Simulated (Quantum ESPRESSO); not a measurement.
**GaAs under changes of volume**

One of the cells (19.890 Å³/atom); the others are scaled copies at fixed shape and fractional positions:

```
As Ga
1.0
     2.67506    0.00000    0.00000
     0.00000    5.26948    0.00000
     0.00000    0.00000    2.82210
As Ga
1 1
Direct
  0.00000 0.00000 0.00061
  0.00000 0.50000 0.64939
```

Measurements of this composition are mostly on another form, of space group No. 216.

| Property | Result |
| --- | --- |
| Program | Quantum ESPRESSO 7.5 |
| Functional | LDA |
| Potentials or basis | GBRV 1.5 LDA |
| Cutoff | 762 eV |
| Density cutoff | 6095 eV |
| k mesh | 10 × 5 × 9 |
| Occupations | fermi-dirac, width 0.05 eV |
| Spin | no spin polarisation |

```csv
volume (Å³/atom),energy over the lowest point (meV/atom),pressure (GPa)
18.697,0.00,-1.2
19.095,4.60,-2.6
19.493,?,?
19.890,23.44,-5.1
20.288,37.01,-6.0
20.686,52.96,-6.9
21.084,71.03,-7.7
```

Q: What does the run at 19.493 Å³/atom give?

A: Energy over the lowest point 12.53 meV/atom; pressure -4.0 GPa.

Worked out: A Birch-Murnaghan fit of order 3 (a polynomial in V^(-2/3)) to the other rows has its minimum at 18.41 Å³/atom, just outside them, with B0 = V·E''(V) = 76 GPa and B' = 4.3 at fixed shape and positions, which overstates the stiffness. It gives 12.54 meV/atom at 19.493 Å³/atom, against the run's 12.53, and -dE/dV = -3.8 GPa, against -4.0.

Energies are extrapolated to zero smearing.

Timing: 7 timed runs behind this (LDA single point; inputs of 2 atoms) took 22 to 27 s of wall time each (median 26 s), on 2 MPI ranks of Intel Xeon Platinum 8488C (Sapphire Rapids). Launch command: `OMP_NUM_THREADS=1 mpirun -n 2 pw.x -nk 2 -in pw.in > pw.out`. The hosts were shared with other jobs, which can slow a run.
